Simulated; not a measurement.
**TiAs: equation of state with r2SCAN**

Crystal: TiAs.

```
As Ti
1.0
     3.68019    0.00000    0.00000
    -1.84009    3.18714    0.00000
     0.00000    0.00000    6.02367
As Ti
2 2
Direct
  0.33333 0.66667 0.25000
  0.66667 0.33333 0.75000
  0.00000 0.00000 0.00000
  0.00000 0.00000 0.50000
```

The cell is a database's computed one.

```
Program             : unnamed code
Task                : equation of state
Functional          : r2SCAN
Potentials or basis : all-electron LAPW, scalar-relativistic
Basis error allowed : 0.002 eV/atom
k mesh              : 8 × 8 × 5
Occupations         : fermi-dirac, width 0.05 eV
Spin                : no spin polarisation
```

The equilibrium volume is 17.64 Å³/atom, the bulk modulus at fixed shape and positions is 126 GPa and the pressure derivative of the bulk modulus is 4.2.

Energy against volume, from the lowest point:
| volume (Å³/atom) | energy (meV/atom) |
| --- | --- |
| 16.603 | 26.55 |
| 16.957 | 11.09 |
| 17.310 | 2.46 |
| 17.663 | 0.00 |
| 18.017 | 3.08 |
| 18.370 | 11.14 |
| 18.723 | 23.70 |

All runs of the series together: 89 s on 2 threads of Intel(R) Xeon(R) Platinum 8375C CPU @ 2.90GHz (Ice Lake), with other jobs on the host.

Caveat: the cell was scaled at fixed shape and fractional positions, which overstates the stiffness of a crystal with free parameters, most of all of layers and chains.
